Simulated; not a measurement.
A plane-wave DFT run (scalar-relativistic PAW potentials unless the input names others): input and command.

```yaml
crystal:
  lattice:
    - [0.0, 1.5536302, 1.5536302]
    - [1.5536302, 0.0, 1.5536302]
    - [1.5536302, 1.5536302, 0.0]
  atoms:
    - { symbol: Ni, position: [0.5, 0.5, 0.5] }
    - { symbol: Ni, position: [0.25, 0.25, 0.25] }
    - { symbol: Ni, position: [0.75, 0.75, 0.75] }
    - { symbol: Sn, position: [0.0, 0.0, 0.0] }
basis:
  ecutwfc: 420
kpoints:
  mp_grid: { grid: [12, 12, 12] }
hamiltonian:
  xc: pbe
  dispersion: d3bj
scf:
  occupations: { method: gaussian, width: 0.1 }
  max_iter: 60
output:
  forces: true
  eigenvalues: true
  stress: true
```

```bash
dft run input.yaml --threads 1 --pin off --max-ram 2560MiB --backend cpu --events-out ev --progress --plain --runs-dir out
```

Abridged log:
```
Basis set: ecut = 420 eV, 137 PW (Γ), exchange–correlation on 30×30×30 points (8 copies of the dense FFT grid, shifted against one another)
Bands: 41, of which v1, the nominal top of the filled ones, is band 34 counted from 1 (33 counted from 0)
Symmetry: 48 space group operations
k-points: 72 of 1728
SCF iter   1: F=—  HF=-23284.117333 eV  |F-HF|=—  |Δ(HF+E_count)|=         —  Δρ=3.91e0  dr2=7.03e2  ethr=1.77e-3  ⟨swp⟩=1.0  Hψ=10561  notcnv=0
SCF iter   2: F=—  HF=-23032.533047 eV  |F-HF|=—  |Δ(HF+E_count)|=    2.52e2  Δρ=1.15e0  dr2=3.87e1  ethr=1.77e-3  ⟨swp⟩=23.8  Hψ=31208  notcnv=0  defer=208
SCF iter   3: F=—  HF=-22975.597489 eV  |F-HF|=—  |Δ(HF+E_count)|=    5.69e1  Δρ=3.10e-1  dr2=1.80e0  ethr=1.77e-3  ⟨swp⟩=19.6  Hψ=26977  notcnv=0  defer=163
SCF iter   4: F=—  HF=-22976.241433 eV  |F-HF|=—  |Δ(HF+E_count)|=   6.44e-1  Δρ=1.33e-1  dr2=3.20e-1  ethr=1.77e-3  ⟨swp⟩=9.3  Hψ=14508  notcnv=0  defer=134
SCF iter   5: F=—  HF=-22977.387601 eV  |F-HF|=—  |Δ(HF+E_count)|=    1.15e0  Δρ=6.44e-2  dr2=1.20e-1  ethr=4.71e-4  ⟨swp⟩=8.8  Hψ=16448  notcnv=0  defer=117
SCF iter   6: F=—  HF=-22977.408796 eV  |F-HF|=—  |Δ(HF+E_count)|=   2.12e-2  Δρ=3.67e-2  dr2=5.25e-2  ethr=1.77e-4  ⟨swp⟩=7.2  Hψ=12936  notcnv=0  defer=114
SCF iter   7: F=—  HF=-22977.396119 eV  |F-HF|=—  |Δ(HF+E_count)|=   1.27e-2  Δρ=5.66e-3  dr2=9.99e-4  ethr=7.72e-5  ⟨swp⟩=6.7  Hψ=10445  notcnv=0  defer=110
SCF iter   8: F=—  HF=-22977.396930 eV  |F-HF|=—  |Δ(HF+E_count)|=   8.10e-4  Δρ=6.88e-4  dr2=1.20e-5  ethr=1.47e-6  ⟨swp⟩=9.0  Hψ=16048  notcnv=0  defer=104
SCF iter   9: F=—  HF=-22977.396950 eV  |F-HF|=—  |Δ(HF+E_count)|=   2.04e-5  Δρ=4.80e-4  dr2=9.06e-6  ethr=1.76e-8  ⟨swp⟩=11.5  Hψ=20907  notcnv=0  defer=104
SCF iter  10: F=-22977.396946 eV  HF=-22977.396946 eV  |F-HF|=6.53e-9  |Δ(HF+E_count)|=   4.42e-6  Δρ=1.79e-5  dr2=6.66e-9  ethr=1.47e-10  ⟨swp⟩=66.3  Hψ=97732  notcnv=0
SCF 1 converged in 10 iterations: F = -22977.396946 eV  dr2 = 6.66e-9
  Residual-converged pass: ⟨swp⟩=1.3  Hψ=3311  notcnv=0  max |occ|·‖R‖ = 4.7e-6 eV (tolerance 6.7e-6 eV) dr2=6.66e-9  dr2_onsite=1.56e-8  max |Δocc| = 2.6e-9
SCF converged after 10 iterations
Free energy (F): -22977.396946 eV
Harris-Foulkes:  -22977.396946 eV  (|F-HF|=6.53e-9)
Internal energy: -22977.395169 eV  (E = F + TS)
E sigma→0 (E₀):  -22977.396057 eV
Entropy (-TS):   -0.001777 eV (-0.444 meV/atom)
Fermi energy:    144.987585 eV
  E_disp       = -13.608137  (pairwise vdW)
--- Forces (eV/Å), atoms counted from 1 ---
  atom   1  Ni     0.00000000     0.00000000     0.00000000
  atom   2  Ni     0.00000000     0.00000000     0.00000000
  atom   3  Ni     0.00000000     0.00000000     0.00000000
  atom   4  Sn     0.00000000     0.00000000     0.00000000
--- Stress (GPa, compression-positive) ---
    20687.311667       0.000000       0.000000
        0.000000   20687.311667       0.000000
        0.000000       0.000000   20687.311667
  P = ⅓ Tr σ = 20687.3117 GPa (206873.117 kbar)
```

The run was meant for a cell not far from equilibrium. Find the fault.

The fault is a lattice far too small (lattice vectors times 0.529). Setting it back cures it. The run converged all the same, with an energy at zero smearing 142.1 eV/atom above the reference's, pressure 20687.31 GPa, largest force 0.000 eV/Å, no gap on the mesh, so convergence alone doesn't show that an input is right. A reference run of the cell with lattice vectors 0.0000 2.9359 2.9359; 2.9359 0.0000 2.9359; 2.9359 2.9359 0.0000 Å and the atoms in their places converged, and the end of its own relaxation has pressure 0.02 GPa, largest force 0.000 eV/Å, no gap on the mesh.

It took 20 s on 1 thread of AMD EPYC 7R43 64-Core Processor (Zen 3), with other jobs on the host, peak memory 0.37 GiB.